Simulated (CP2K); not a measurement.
## AlP in CP2K: convergence with smearing width

AlP:

```xyz
2
Lattice="3.8544 0.0000 0.0000 1.9272 3.3380 0.0000 1.9272 1.1127 3.1471" Properties=species:S:1:pos:R:3 pbc="T T T"
P     5.7180    3.3590    2.4965
Al   -0.0013   -0.0475   -0.0598
```

The cell isn't the ideal one: atoms moved at random, drawn with an rms of 0.15 Å.

```yaml
Program: CP2K 2026.2
Task: single point
Functional: PBE
Potentials_or_basis: all electrons (GAPW); pob-DZVP-rev2 basis
Density_cutoff: 6803 eV
k_mesh: 7 × 7 × 7
Occupations: fermi-dirac, width 0.5 eV
Spin: no spin polarisation
```

These are the settings of the first run; the series varies smearing width, with any setting tied to it.

Hardware: 1 thread of Arm Neoverse V1, with other jobs on the host.

Q: The values tried are 0.5 eV, 0.3 eV, 0.2 eV, 0.1 eV, 0.05 eV, 0.025 eV, 0.01 eV, loosest first. From which on does the energy stay within 1 meV/atom of the tightest run that finished?

A: From 0.2 eV on.

| smearing width | energy less the tightest run, at zero smearing (meV/atom) | pressure (GPa) | largest force (eV/Å) | gap on the mesh (eV) | SCF cycles | CPU time (s) | peak memory (GiB) |
| --- | --- | --- | --- | --- | --- | --- | --- |
| 0.5 eV | 23.65 | 5.81 | 2.063 | 1.085 | 15 | 15 | 0.27 |
| 0.3 eV | 3.47 | 5.73 | 2.129 | 1.062 | 15 | 15 | 0.27 |
| 0.2 eV | 0.68 | 5.74 | 2.146 | 1.056 | 15 | 15 | 0.27 |
| 0.1 eV | 0.02 | 5.76 | 2.152 | 1.053 | 15 | 15 | 0.27 |
| 0.05 eV | 0.00 | 5.76 | 2.152 | 1.053 | 15 | 15 | 0.27 |
| 0.025 eV | 0.00 | 5.76 | 2.152 | 1.053 | 15 | 15 | 0.27 |
| 0.01 eV | 0.00 | 5.76 | 2.152 | 1.053 | 15 | 15 | 0.27 |

Against the tightest run, the pressure stays within 0.1 GPa from 0.5 eV on; the largest force stays within 0.005 eV/Å from 0.1 eV on; the gap on the mesh stays within 0.01 eV from 0.3 eV on. The tightest run that finished is the yardstick and may itself not be fully converged.

Caveat, for the tightest run too: an odd mesh through Γ misses points on the zone boundary, where band edges often lie; the basis of atomic orbitals isn't converged, which shifts pressures, moduli and gaps.
